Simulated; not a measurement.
## InP: the effect of functional

Crystal: InP.

```
In P
1.0
     0.00000    2.78717    2.78717
     2.78717    0.00000    2.78717
     2.78717    2.78717    0.00000
In P
1 1
Direct
  0.00000 0.00000 0.00000
  0.50000 0.50000 0.50000
```

Measurements of this composition are mostly on another form, of space group No. 216.

The cell isn't the ideal one: volume scaled by 1.02.

Alike in all runs:

```yaml
Program: an electronic-structure code
Task: single point
Potentials_or_basis: all-electron LAPW, scalar-relativistic
Basis_error_allowed: 0.001 eV/atom
k_mesh: 8 × 8 × 8
Occupations: fermi-dirac, width 0.05 eV
Spin: no spin polarisation
```

| functional | cutoff | pressure (GPa) |
| --- | --- | --- |
| LDA | 193 eV (chosen from the basis error) | -6.3 |
| PBEsol | 192 eV (chosen from the basis error) | -4.6 |
| r2SCAN | 192 eV (chosen from the basis error) | ? |

Question: What does the run with functional r2SCAN give?

Answer: Pressure -3.4 GPa.

Runs at the PBE level aren't shown here.

Wall times with 2 atoms in the input: LDA single point, 9.8 s; PBEsol single point, 10 s; r2SCAN single point, 17 s. They ran on one thread of AMD EPYC 7R43 (Zen 3). This isn't a like-for-like benchmark. The hosts were shared with other jobs. The program was a development build.
